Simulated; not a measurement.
MgSe: what changed settings do

All trials start from this input:

```yaml
crystal:
  lattice:
    - [0.0, 2.7337235204, 2.7337235204]
    - [2.7337235204, 0.0, 2.7337235204]
    - [2.7337235204, 2.7337235204, 0.0]
  atoms:
    - { symbol: Mg, position: [0.0, 0.0, 0.0] }
    - { symbol: Se, position: [0.5, 0.5, 0.5] }
basis:
  ecutwfc: 420
kpoints:
  mp_grid: { grid: [4, 4, 4] }
hamiltonian:
  xc: pbe
scf:
  occupations: { method: gaussian, width: 0.1 }
output:
  forces: true
  stress: true
  eigenvalues: true
```

Command:

```bash
dft run input.yaml --threads 1 --pin off --max-ram 1331MiB --backend cpu --events-out ev --progress --plain --runs-dir out
```

The run converges in 6 SCF iterations on 8 irreducible k-points: pressure 1.83 GPa, gap on the sampled k-points 1.78 eV.

The inputs are trials, many of them unsound on purpose. Their numbers show the effect of the settings and aren't properties of the material. Each trial's input is given as a difference from the reference's; energies are extrapolated to zero smearing where there is one, and pressure is positive in compression.

Trial 1:

```diff
 kpoints:
-  mp_grid: { grid: [4, 4, 4] }
+  mp_grid: { grid: [0, 4, 4] }
 hamiltonian:
-  xc: pbe
+  xc: rpbe
 scf:
+  mixing: { beta: 0.19, ndim: 20 }
+  initial_density: { chi_scale: 0, normalization: atom }
+  max_iter: 54
```

What does the program give?

The program refuses the input:

```text
Error: invalid value for `kpoints.mp_grid.grid`: each dimension must be in 1..=255
```

Next try, with these keys changed back:

```diff
 kpoints:
-  mp_grid: { grid: [0, 4, 4] }
+  mp_grid: { grid: [4, 4, 4] }
```

The run converges in 7 SCF iterations on 8 irreducible k-points: pressure 3.70 GPa, gap on the sampled k-points 1.92 eV.

Trial 2:

```diff
 scf:
-  occupations: { method: gaussian, width: 0.1 }
+  occupations: { method: tetrahedron_uncorrected }
+magnetization:
+  noncollinear: true
+  spin_orbit: true
```

What does the program give?

The run converges in 6 SCF iterations on 8 irreducible k-points: pressure 1.84 GPa, gap on the sampled k-points 1.64 eV. It warns that the printed bands weren't solved further after the SCF.

Trial 3:

```diff
 basis:
+  ecutrho_ratio: 12
 hamiltonian:
-  xc: pbe
+  xc: pw92
 scf:
-  occupations: { method: gaussian, width: 0.1 }
+  occupations: { method: gaussian, width: 0 }
+  max_iter: 57
```

What does the program give?

The run converges in 6 SCF iterations on 8 irreducible k-points: pressure -2.25 GPa, gap on the sampled k-points 1.61 eV.

Trial 4:

```diff
 crystal:
   atoms:
-    - { symbol: Mg, position: [0.0, 0.0, 0.0] }
+    - { symbol: Mg, position: [0.0, 0.0, 0.0], spin: 5.0 }
 basis:
-  ecutwfc: 420
+  ecutwfc: 160
+  ecutrho_ratio: 6
+  precision: f64
 scf:
-  occupations: { method: gaussian, width: 0.1 }
+  occupations: { method: gaussian, width: 0.0028 }
+  lower_state_search: "off"
+  mixing: { algorithm: broyden, preconditioner: ldos }
+  initial_density: { chi_scale: 0, normalization: atom }
+  max_iter: 61
 output:
+  populations: true
+magnetization:
+  spin_polarized: true
+  magnetic_field: 10
```

How does this run end?

The run converges in 14 SCF iterations on 8 irreducible k-points: pressure 8.79 GPa (unreliable at so low a cutoff), gap on the sampled k-points 1.87 eV, cell moment 0.00 μB (in the typed magnetic field). It warns that the cutoff lies under the recommended one, 420 eV for these potentials; that the starting moments were lost; that the state wasn't tested for a lower one.

Trial 5:

```diff
 basis:
+  xc_grid: 1
 kpoints:
-  mp_grid: { grid: [4, 4, 4] }
+  mp_grid: { grid: [1, 1, 1] }
+  band_path: { path: [VBM, CBM], npoints: 5 }
 hamiltonian:
+  dispersion: d4
 scf:
-  occupations: { method: gaussian, width: 0.1 }
+  occupations: { method: fermi_dirac, width: "300 K" }
+  n_extra_bands: 5
+  mixing: { ndim: 3, preconditioner: kerker, q_tf: 0.97 }
+  initial_density: { chi_scale: 0, normalization: atom }
+  max_iter: 55
+magnetization:
+  spin_polarized: true
```

What does the program give?

The run converges in 10 SCF iterations on 1 irreducible k-point: pressure 47.11 GPa, gap on the sampled k-points 2.28 eV, cell moment 0.00 μB. It warns that no starting moments were given.

Trial 6 (one atom moved):

```diff
 crystal:
   atoms:
-    - { symbol: Se, position: [0.5, 0.5, 0.5] }
+    - { symbol: Se, position: [0.536580144, 0.463419856, 0.536580144] }
 hamiltonian:
-  xc: pbe
+  xc: pbesol
```

How does this run end?

The run converges in 6 SCF iterations on 13 irreducible k-points: pressure 0.84 GPa, largest force 0.558 eV/Å, gap on the sampled k-points 1.74 eV.

Trial 7 (volume scaled):

```diff
 crystal:
   lattice:
-    - [0.0, 2.7337235204, 2.7337235204]
-    - [2.7337235204, 0.0, 2.7337235204]
-    - [2.7337235204, 2.7337235204, 0.0]
+    - [0.0, 2.6403582261, 2.6403582261]
+    - [2.6403582261, 0.0, 2.6403582261]
+    - [2.6403582261, 2.6403582261, 0.0]
 hamiltonian:
-  xc: pbe
+  xc: pbesol
+  hubbard: { sites: [{ species: Se, l: p, u_eff: 3.7 }] }
```

How does this run end?

The run converges in 7 SCF iterations on 8 irreducible k-points: pressure 6.06 GPa, gap on the sampled k-points 3.23 eV. Under a U the state reached may not be the lowest.

Trial 8:

```diff
 basis:
-  ecutwfc: 420
+  ecutwfc: 60
 kpoints:
-  mp_grid: { grid: [4, 4, 4] }
+  mp_grid: { grid: [4, 4, 1] }
 hamiltonian:
-  xc: pbe
+  xc: lda
+  dispersion: d3bj
 scf:
-  occupations: { method: gaussian, width: 0.1 }
+  occupations: { method: gaussian, width: 0.012 }
+  mixing: { ndim: 20, preconditioner: local_kerker }
+  initial_density: { chi_scale: 0, normalization: atom }
+  max_iter: 98
+accuracy: medium
```

How does this run end?

It warns that the cutoff lies under the recommended one, 420 eV for these potentials; that the dispersion damping is borrowed from another functional; that the mesh lowers the symmetry. The SCF settles after 9 iterations, but the program refuses the result:

```text
Error: refused after 9 iterations: one_centre_occupation = 2.22e0 (threshold 2.00e0); read on the Mg atom at site 0 (counted from 0), in its partial waves of l = 1. The loop had accepted its state. The figure is how many electrons the atom's PAW partial-wave expansion lays in one spin orbital inside its sphere …
```

Next try, with these keys changed back:

```diff
 basis:
-  ecutwfc: 60
+  ecutwfc: 420
```

The run converges in 7 SCF iterations on 7 irreducible k-points: pressure 3.94 GPa, gap on the sampled k-points 1.31 eV. It warns that the dispersion damping is borrowed from another functional; that the mesh lowers the symmetry.

Timing: 10 of the runs behind this (inputs of 2 atoms; 1 unconverged or failed) lasted 0.82 to 8 s of wall time each (median 2.3 s), on one thread (processor not recorded). Among them: LDA+D3(BJ) single point, 1.5 s; RPBE single point, 1.8 s; PBE single point (2 runs), 1.8 to 2.5 s each; PBEsol single point, 2.6 s; PBE single point with spin-orbit coupling, 5 s; PBE+D4 single point, 8 s. The times give a sense of scale, and aren't a controlled comparison. The program was a development build.
